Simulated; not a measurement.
A sound run on LiO (Pm-3m), total moment held at 0.9 μB (DFT, PBE, all-electron LAPW, scalar-relativistic):

```yaml
crystal:
  lattice:
    - [2.538121, 0.0, 0.0]
    - [0.0, 2.538121, 0.0]
    - [0.0, 0.0, 2.538121]
  atoms:
    - { symbol: Li, position: [0.5, 0.5, 0.5] }
    - { symbol: O, position: [0.0, 0.0, 0.0], spin: 0.9 }
magnetization:
  spin_polarized: true
  initial_magnetization: 0.9
  spin_locking: { lock_magnetization: hard }
kpoints:
  mp_grid: { grid: [11, 11, 11] }
scf:
  occupations: { method: fermi_dirac, width: 0.05 }
  lower_state_search: "off"
hamiltonian:
  xc: pbe
  pseudopotentials: { kind: all_electron, lapw: { basis_error: 0.001 } }
output:
  forces: true
  stress: true
  eigenvalues: false
```

It converged in 7 iterations. Site moments (μB): Li1 -0.01, O2 0.91. Cell moment 0.90 μB. Pressure -1.62 GPa.

The input is then changed, output keys apart:

```diff
+  algorithm: direct_min
```

Question: What does the program do with it?

Answer: Self-consistency was reached. Free energy -2252.5845 eV against -2252.5845 eV, cell moment 0.90 μB, pressure -1.62 GPa. The change did no harm here: the energy is that of the sound run to 1 meV per atom.
```
settings of this run that can trade accuracy for cost: output.eigenvalues: false. Do not mix this run's numbers with those of runs without the same settings; the input reference describes each key
LAPW: plane waves up to 7.903 Å⁻¹, error target 1.0e-3 eV per atom; small_component_spin mean_spin; Li in spheres of 0.961 Å, 3 of its electrons in bands, Dirac shells []; O in spheres of 1.237 Å, 6 of its electrons in bands, Dirac shells [] (how accurate: hamiltonian.pseudopotentials.lapw.basis_error, Limitations)
Engine: dft
Pseudopotentials: kind: all_electron
Pseudopotential: Li, LAPW, valence charge 3, lapw/all_electron/scalar/gaussian/Li, Koelling and Harmon's equation, gaussian nucleus
Pseudopotential: O, LAPW, valence charge 6, lapw/all_electron/scalar/gaussian/O, Koelling and Harmon's equation, gaussian nucleus
Functional definition: PBE
  parameter kappa = 0.804
  parameter beta = 0.06672455060314922
  exchange = pbe_x(kappa = kappa, mu = beta*pi^2/3)
  correlation = pbe_c(beta = beta)
Crystal: 2 atoms, lattice volume = 16.351 Å³
Basis set: ecut = 237.93809951768566 eV, 147 PW (Γ), exchange–correlation at level 2
Bands: 9, of which v1, the nominal top of the filled ones, is band 5 counted from 1 (4 counted from 0)
Symmetry: 48 space group operations
Space group: Pm-3m (ITA 221), of the structure as read, at distance tolerance 2.5e-5 Å
Magnetic group: BNS 221.92 (UNI 1594), of the structure as read, at distance tolerance 2.5e-5 Å
k-points: 56 of 1331
Non-local potential: Li, projectors of the file, none
Non-local potential: O, projectors of the file, none
Initial density: superposition of atomic densities (chi_scale 0.1, normalization cell, long waves kept (reshape's long-wave potential 0.00 eV rms))
Starting moments: Σ|m| = 0.9 μB on 1 of 2 sites
Initial wavefunctions: plane waves of lowest kinetic energy (no species holds an atomic orbital)
[...]
Entropy (-TS):   -0.006874 eV (-3.437 meV/atom)
Fermi energy:    3.526927 (↑ 3.386675, ↓ 3.667180) eV
--- Per-component energies (eV) ---
  E_band       = -98.004522
  E_kinetic    = 2247.188765
  E_xc         = -282.905274
  E_electrostatic = -4216.861125  (all electrons and nuclei)
  E_smearing   = -0.006874  (= −TS)
  E_closure    = 0.000000  (closes the sum)
  E_atoms      = -2243.688132  (free atoms, spherical and without spin; not in F)
  Σ components = -2252.584508   (vs F -2252.584508, Δ=0.00e0)
  Basis errors (estimates in eV, not in F): energy 2.3e-4 per atom: plane waves 1.9e-4 (1.3e-4 summed), levels above the bands 2.6e-167, relativity 3.1e-9, radial functions 4.3e-5, core shells 2.9e-8; eigenvalues (radial functions only) 5.9e-5; not estimated: angular momenta, meshes, grids; target (lapw.basis_error) 1.0e-3; muffin-tin radii Li 0.961 Å, O 1.237 Å
--- Forces (eV/Å), atoms counted from 1 ---
  atom   1  Li    -0.00000000    -0.00000000     0.00000000
  atom   2  O     -0.00000000     0.00000000    -0.00000000
  max |Σ_I F_I| component: 8.22e-32 eV/Å
--- Stress (GPa, compression-positive) ---
       -1.618830       0.000000      -0.000000
        0.000000      -1.618830       0.000000
       -0.000000       0.000000      -1.618830
  P = ⅓ Tr σ = -1.6188 GPa (-16.188 kbar)
settings of this run that can trade accuracy for cost: output.eigenvalues: false. Do not mix this run's numbers with those of runs without the same settings; the input reference describes each key
```

Cost: of two timed runs behind this (inputs of 2 atoms), the shorter took 6.5 s of wall time and the longer 9.9 s, on one thread of Arm Neoverse V1. Launch command: `dft run input.yaml --threads 1 --pin off --max-ram 3072MiB --backend cpu --events-out ev --progress --plain --runs-dir out`. The hosts were shared with other jobs. The program was a development build.
